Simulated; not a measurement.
## NbW under changes of volume

One of the cells (16.911 Å³/atom); the others are scaled copies at fixed shape and fractional positions:

```xyz
2
Lattice="1.6174 -2.2736 0.0000 1.6174 2.2736 0.0000 0.0000 0.0000 4.5985" Properties=species:S:1:pos:R:3 pbc="T T T"
W     1.6174    0.0000    2.2992
Nb    0.0000    0.0000    0.0000
```

The cell comes from a database or a generator and needn't be the stable form of this composition.

- Program: an electronic-structure code
- Functional: LDA
- Potentials or basis: all-electron LAPW, scalar-relativistic
- Cutoff: 273 eV (chosen from the basis error)
- Basis error allowed: 0.001 eV/atom
- k mesh: 10 × 10 × 6
- Occupations: fermi-dirac, width 0.05 eV
- Spin: no spin polarisation

| volume (Å³/atom) | energy over the lowest point (meV/atom) | pressure (GPa) |
| --- | --- | --- |
| 15.896 | 1.90 | 3.7 |
| 16.234 | 0.00 | -1.9 |
| 16.572 | 9.34 | -6.9 |
| 16.911 | 28.79 | -11.4 |
| 17.249 | 57.29 | -15.4 |
| 17.587 | ? | ? |
| 17.925 | 137.80 | -22.3 |

**Question.** What does the run at 17.587 Å³/atom give?

**Answer.** Energy over the lowest point 93.91 meV/atom; pressure -19.1 GPa.

Worked out: A Birch-Murnaghan fit of order 3 (a polynomial in V^(-2/3)) to the other rows has its minimum at 16.12 Å³/atom with B0 = V·E''(V) = 263 GPa and B' = 4.1 at fixed shape and positions, which overstates the stiffness. It gives 93.89 meV/atom at 17.587 Å³/atom, against the run's 93.91, and -dE/dV = -19.1 GPa, against -19.1.

Energies are extrapolated to zero smearing.

The runs don't all hold the same shells in valence.

Run times: 7 timed runs behind this (LDA single point; inputs of 2 atoms) needed 99 s to 1.8 min of wall time each (median 1.7 min), on one thread of Intel Xeon at 2.5 GHz (Skylake/Cascade Lake). Launch command: `dft run input.yaml --threads 1 --pin off --max-ram 3072MiB --backend cpu --events-out ev --progress --plain --runs-dir out`. The hosts were shared with other jobs. The program was a development build.
